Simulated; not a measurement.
# LiO (P4/mmm): a series of runs

Runs on LiO. Level: LDA. Tasks: single point, equation of state.

Everything below comes from runs of the program. Logs are shortened: lines on timing, memory, paths and dates and some standing lists are left out, and cuts for length are marked.

## Step 1: The structure

The structure is tetragonal, space group P4/mmm (No. 123). Conventional cell: a = 2.672 Å, b = 2.672 Å, c = 2.132 Å, α = 90.00°, β = 90.00°, γ = 90.00°. Around O (site symmetry 4/mmm) lie 2 O at 2.13 Å and 8 Li at 2.17 Å. Around Li (site symmetry 4/mmm) lie 2 Li at 2.13 Å and 8 O at 2.17 Å.

The cell comes from a database or a generator and needn't be the stable form of this composition.

## Step 2: Single point, LDA, 7.15 Å³/atom (volume scaled by 0.94)

input.yaml

```yaml
crystal:
  lattice:
    - [2.6170681256, 0.0, 0.0]
    - [0.0, 2.6170681256, 0.0]
    - [0.0, 0.0, 2.0883619926]
  atoms:
    - { symbol: O, position: [0.5, 0.5, 0.5] }
    - { symbol: Li, position: [0.0, 0.0, 0.0] }
kpoints:
  mp_grid: { grid: [10, 10, 12] }
scf:
  occupations: { method: fermi_dirac, width: 0.05 }
hamiltonian:
  xc: lda
  pseudopotentials: { kind: all_electron, lapw: { basis_error: 0.001 } }
output:
  forces: true
  stress: true
  eigenvalues: true
```

Potentials or basis: all-electron LAPW, scalar-relativistic.

Run with:

```sh
$ dft run input.yaml --threads 1 --pin off --max-ram 3072MiB --backend cpu --events-out ev --progress --plain --runs-dir out
```

What it wrote:

```text
Warning: RAYON_NUM_THREADS=1 ignored (pool sized by the plan → 1); use --threads N
LAPW: plane waves up to 9.041 Å⁻¹, error target 1.0e-3 eV per atom; small_component_spin mean_spin; Li in spheres of 1.044 Å, 3 of its electrons in bands, Dirac shells []; O in spheres of 1.044 Å, 8 of its electrons in bands, Dirac shells [] (how accurate: hamiltonian.pseudopotentials.lapw.basis_error, Limitations)
Engine: dft, x86_64-unknown-linux-gnu
Pseudopotentials: kind: all_electron
Pseudopotential: O, LAPW, valence charge 8, lapw/all_electron/scalar/gaussian/O, Koelling and Harmon's equation, gaussian nucleus
Pseudopotential: Li, LAPW, valence charge 3, lapw/all_electron/scalar/gaussian/Li, Koelling and Harmon's equation, gaussian nucleus
Functional definition: SPW92
  exchange = slater_x
  correlation = pw_c
Crystal: 2 atoms, lattice volume = 14.303 Å³
Basis set: ecut = 311.42257055515245 eV, 163 PW (Γ), exchange–correlation at level 2
Bands: 10, of which v1, the nominal top of the filled ones, is band 6 counted from 1 (5 counted from 0)
Symmetry: 16 space group operations
Space group: P4/mmm (ITA 123), of the structure as read, at distance tolerance 2.4e-5 Å
k-points: 147 of 1200
Non-local potential: O, projectors of the file, none
Non-local potential: Li, projectors of the file, none
Initial density: superposition of atomic densities (chi_scale 0.1, normalization cell, long waves kept (reshape's long-wave potential 0.00 eV rms))
Initial wavefunctions: plane waves of lowest kinetic energy (no species holds an atomic orbital)
Functional: x = slater, c = lda
iter 1 solved again at ethr=2.71e-3 eV; its pass at ethr=1.00e-1 eV (dr2=2.98e-1 eV) is discarded
SCF iter   1: F=—  HF=-2237.888464 eV  |F-HF|=—  |Δ(HF+E_count)|=         —  Δρ=5.02e-2  dr2=2.98e-1  ethr=2.71e-3  ⟨swp⟩=2.1  Hψ=10348  notcnv=0
preconditioner: auto → none  [metal: Δε(μ)=0.027 eV  Ē_g=21.123 eV  σ=0.050 eV  W_gap=0.13  n_scr=4 (ndim 8)  ℏωp=26.0 eV  f_vac=0.000  D(μ)=0.67/eV (n_scr^D=4)  sad-step TF]
SCF iter   2: F=—  HF=-2237.616794 eV  |F-HF|=—  |Δ(HF+E_count)|=   2.72e-1  Δρ=2.17e-2  dr2=6.12e-2  ethr=2.71e-3  ⟨swp⟩=2.0  Hψ=4269  notcnv=0  defer=2
SCF iter   3: F=—  HF=-2237.590549 eV  |F-HF|=—  |Δ(HF+E_count)|=   2.62e-2  Δρ=8.10e-3  dr2=1.08e-2  ethr=5.56e-4  ⟨swp⟩=2.0  Hψ=4358  notcnv=0
iter 4 solved again at ethr=1.10e-6 eV; its pass at ethr=9.84e-5 eV (dr2=1.21e-4 eV) is discarded
SCF iter   4: F=—  HF=-2237.588917 eV  |F-HF|=—  |Δ(HF+E_count)|=         —  Δρ=1.06e-3  dr2=1.21e-4  ethr=1.10e-6  ⟨swp⟩=2.0  Hψ=6798  notcnv=0
the basis was enlarged: its passes take 50.2 KiB over the memory plan, 1 of 1 planned eigensolver slots
SCF iter   5: F=—  HF=-2237.588782 eV  |F-HF|=—  |Δ(HF+E_count)|=   1.35e-4  Δρ=1.68e-4  dr2=2.89e-6  ethr=1.10e-6  ⟨swp⟩=2.0  Hψ=3774  notcnv=0
SCF iter   6: F=—  HF=-2237.588781 eV  |F-HF|=—  |Δ(HF+E_count)|=   5.17e-7  Δρ=4.05e-5  dr2=1.49e-7  ethr=2.63e-8  ⟨swp⟩=2.0  Hψ=3774  notcnv=0
SCF iter   7: F=-2237.588781 eV  HF=-2237.588781 eV  |F-HF|=6.83e-10  |Δ(HF+E_count)|=   2.13e-7  Δρ=2.44e-6  dr2=5.34e-10  ethr=1.35e-9  ⟨swp⟩=2.0  Hψ=3777  notcnv=0
SCF 1 converged in 7 iterations: F = -2237.588781 eV  dr2 = 5.34e-10
SCF converged after 7 iterations
Free energy (F): -2237.588781 eV
Harris-Foulkes:  -2237.588781 eV  (|F-HF|=6.83e-10)
Internal energy: -2237.580149 eV  (E = F + TS)
E sigma→0 (E₀):  -2237.584465 eV
Entropy (-TS):   -0.008633 eV (-4.316 meV/atom)
Fermi energy:    4.748883 eV
--- Per-component energies (eV) ---
  E_band       = -1082.256359
  E_kinetic    = 2226.086100
  E_xc         = -266.995967
  E_electrostatic = -4196.670282  (all electrons and nuclei)
  E_smearing   = -0.008633  (= −TS)
  E_closure    = 0.000000  (closes the sum)
  E_atoms      = -2227.570916  (free atoms, spherical and without spin; not in F)
  Σ components = -2237.588781   (vs F -2237.588781, Δ=0.00e0)
  Basis errors (estimates in eV, not in F): energy 1.4e-4 per atom: plane waves 1.2e-4 (6.7e-5 summed), levels above the bands 1.1e-167, relativity 1.4e-9, radial functions 2.1e-5, core shells 0.0e0; eigenvalues (radial functions only) 2.5e-4; not estimated: angular momenta, meshes, grids; target (lapw.basis_error) 1.0e-3; muffin-tin radii Li 1.044 Å, O 1.044 Å
--- Forces (eV/Å), atoms counted from 1 ---
  atom   1  O     -0.00000000    -0.00000000     0.00000000
  atom   2  Li     0.00000000     0.00000000     0.00000000
  max |Σ_I F_I| component: 8.86e-30 eV/Å
--- Stress (GPa, compression-positive) ---
       -3.112945       0.000000       0.000000
        0.000000      -3.112945       0.000000
        0.000000       0.000000     -10.808896
  P = ⅓ Tr σ = -5.6783 GPa (-56.783 kbar)
--- Band table (eV; the first three rows and the last of 147) ---
  k-point 0: bands = ["-496.8593", "-37.9654", "-13.6919", "3.3010", "3.3010", "6.6763", "13.8237", "19.4317", "23.9734", "23.9734"]
  k-point 1: bands = ["-496.8593", "-37.9467", "-13.5614", "3.4020", "3.4020", "6.0795", "13.8569", "19.6699", "24.0013", "24.0013"]
  k-point 2: bands = ["-496.8593", "-37.8956", "-13.1821", "3.6870", "3.6870", "4.5619", "13.8817", "20.3840", "24.0452", "24.0452"]
  k-point 146: bands = ["-496.8593", "-37.6135", "-9.5208", "0.1798", "2.7966", "2.7966", "13.4755", "14.9151", "14.9151", "29.4523"]
```

It used 32 s of CPU time on 1 thread of Intel(R) Xeon(R) Processor @ 2.50GHz (Skylake/Cascade Lake), on a shared host, which was overloaded at the time.

What came out:

```yaml
Free_energy: -2237.5888 eV
Pressure: -5.7 GPa
Band_gap_on_the_k_mesh: none (metal or under the smearing width)
```

Caveat: an odd number of electrons without spin polarisation forces a metal; a magnetic or distorted state may lie lower.

## Step 3: Single point, LDA, 7.30 Å³/atom (volume scaled by 0.96)

input.yaml, as its differences from that of step 2:

```diff
@@ -2,5 +2,5 @@
   lattice:
-    - [2.6170681256, 0.0, 0.0]
-    - [0.0, 2.6170681256, 0.0]
-    - [0.0, 0.0, 2.0883619926]
+    - [2.63549879, 0.0, 0.0]
+    - [0.0, 2.63549879, 0.0]
+    - [0.0, 0.0, 2.1030692518]
   atoms:
```

Potentials or basis: all-electron LAPW, scalar-relativistic.

Run with:

```sh
$ dft run input.yaml --threads 1 --pin off --max-ram 3072MiB --backend cpu --events-out ev --progress --plain --runs-dir out
```

Wall time 41 s (1 thread of Intel Xeon at 2.50GHz (Skylake/Cascade Lake), shared host); peak memory 0.33 GiB.

It converged, with:

```yaml
Free_energy: -2237.5761 eV
Pressure: -7.6 GPa
Band_gap_on_the_k_mesh: none (metal or under the smearing width)
```

Caveat: an odd number of electrons without spin polarisation forces a metal; a magnetic or distorted state may lie lower.

## Step 4: Single point, LDA, 7.46 Å³/atom (volume scaled by 0.98)

input.yaml, as its differences from that of step 3:

```diff
@@ -2,5 +2,5 @@
   lattice:
-    - [2.63549879, 0.0, 0.0]
-    - [0.0, 2.63549879, 0.0]
-    - [0.0, 0.0, 2.1030692518]
+    - [2.6536752181, 0.0, 0.0]
+    - [0.0, 2.6536752181, 0.0]
+    - [0.0, 0.0, 2.117573636]
   atoms:
```

Run with:

```sh
$ dft run input.yaml --threads 1 --pin off --max-ram 3072MiB --backend cpu --events-out ev --progress --plain --runs-dir out
```

Run time: 54 s. Hardware: 1 thread of Intel Xeon at 2.50GHz (Skylake/Cascade Lake), shared host; peak memory 0.33 GiB.

Results (log left out):

```yaml
Free_energy: -2237.5600 eV
Pressure: -9.3 GPa
Band_gap_on_the_k_mesh: none (metal or under the smearing width)
```

Caveat: an odd number of electrons without spin polarisation forces a metal; a magnetic or distorted state may lie lower.

## Step 5: Single point, LDA, 7.61 Å³/atom

input.yaml, as its differences from that of step 4:

```diff
@@ -2,5 +2,5 @@
   lattice:
-    - [2.6536752181, 0.0, 0.0]
-    - [0.0, 2.6536752181, 0.0]
-    - [0.0, 0.0, 2.117573636]
+    - [2.671606, 0.0, 0.0]
+    - [0.0, 2.671606, 0.0]
+    - [0.0, 0.0, 2.131882]
   atoms:
```

Run with:

```sh
$ dft run input.yaml --threads 1 --pin off --max-ram 3072MiB --backend cpu --events-out ev --progress --plain --runs-dir out
```

It took 48 s on 1 thread of Intel Xeon at 2.50GHz (Skylake/Cascade Lake), shared host; peak memory 0.34 GiB.

It converged, with:

```
Free energy            : -2237.5408 eV
Pressure               : -10.9 GPa
Band gap on the k mesh : none (metal or under the smearing width)
```

Caveat: an odd number of electrons without spin polarisation forces a metal; a magnetic or distorted state may lie lower.

## Step 6: Single point, LDA, 7.76 Å³/atom (volume scaled by 1.02)

input.yaml, as its differences from that of step 5:

```diff
@@ -2,5 +2,5 @@
   lattice:
-    - [2.671606, 0.0, 0.0]
-    - [0.0, 2.671606, 0.0]
-    - [0.0, 0.0, 2.131882]
+    - [2.6892992706, 0.0, 0.0]
+    - [0.0, 2.6892992706, 0.0]
+    - [0.0, 0.0, 2.1460008353]
   atoms:
```

Potentials or basis: all-electron LAPW, scalar-relativistic.

Run with:

```sh
$ dft run input.yaml --threads 1 --pin off --max-ram 3072MiB --backend cpu --events-out ev --progress --plain --runs-dir out
```

It used 30 s of CPU time on 1 thread of Intel(R) Xeon(R) Processor @ 2.50GHz (Skylake/Cascade Lake), with other jobs on the host, which was overloaded at the time.

The run converged. Its results:

```yaml
Free_energy: -2237.5188 eV
Pressure: -12.2 GPa
Band_gap_on_the_k_mesh: none (metal or under the smearing width)
```

Caveat: an odd number of electrons without spin polarisation forces a metal; a magnetic or distorted state may lie lower.

## Step 7: Single point, LDA, 7.91 Å³/atom (volume scaled by 1.04)

input.yaml, as its differences from that of step 6:

```diff
@@ -2,5 +2,5 @@
   lattice:
-    - [2.6892992706, 0.0, 0.0]
-    - [0.0, 2.6892992706, 0.0]
-    - [0.0, 0.0, 2.1460008353]
+    - [2.7067627422, 0.0, 0.0]
+    - [0.0, 2.7067627422, 0.0]
+    - [0.0, 0.0, 2.1599362961]
   atoms:
```

Run with:

```sh
$ dft run input.yaml --threads 1 --pin off --max-ram 3072MiB --backend cpu --events-out ev --progress --plain --runs-dir out
```

It used 29 s of CPU time on 1 thread of Intel(R) Xeon(R) Processor @ 2.50GHz (Skylake/Cascade Lake) (shared host), which was overloaded at the time.

The run converged. Its results:

- Free energy: -2237.4944 eV
- Pressure: -13.4 GPa
- Band gap on the k mesh: none (metal or under the smearing width)

Caveat: an odd number of electrons without spin polarisation forces a metal; a magnetic or distorted state may lie lower.

## Step 8: Single point, LDA, 8.06 Å³/atom (volume scaled by 1.06)

input.yaml, as its differences from that of step 7:

```diff
@@ -2,5 +2,5 @@
   lattice:
-    - [2.7067627422, 0.0, 0.0]
-    - [0.0, 2.7067627422, 0.0]
-    - [0.0, 0.0, 2.1599362961]
+    - [2.7240037341, 0.0, 0.0]
+    - [0.0, 2.7240037341, 0.0]
+    - [0.0, 0.0, 2.1736942231]
   atoms:
```

Run with:

```sh
$ dft run input.yaml --threads 1 --pin off --max-ram 3072MiB --backend cpu --events-out ev --progress --plain --runs-dir out
```

It used 27 s of CPU time on 1 thread of Intel(R) Xeon(R) Processor @ 2.50GHz (Skylake/Cascade Lake) (shared host), which was overloaded at the time.

It converged, with:

```
Free energy            : -2237.4678 eV
Pressure               : -14.5 GPa
Band gap on the k mesh : none (metal or under the smearing width)
```

Caveat: an odd number of electrons without spin polarisation forces a metal; a magnetic or distorted state may lie lower.

## Step 9: Equation of state, LDA

Potentials or basis: all-electron LAPW, scalar-relativistic.

This step only gathers the single runs of the series.

Results:

* Equilibrium volume: 6.79 Å³/atom (rough: see the caveat)
* Bulk modulus at fixed shape and positions: 122 GPa (rough)

Energy against volume, from the lowest point:
```csv
volume (Å³/atom),energy (meV/atom)
7.152,0.00
7.304,6.33
7.456,14.40
7.608,24.01
7.760,35.00
7.912,47.20
8.065,60.47
```

Caveat: the minimum lies near or beyond the end of the volumes run; the cell was scaled at fixed shape and fractional positions, which overstates the stiffness of a crystal with free parameters, most of all of layers and chains.
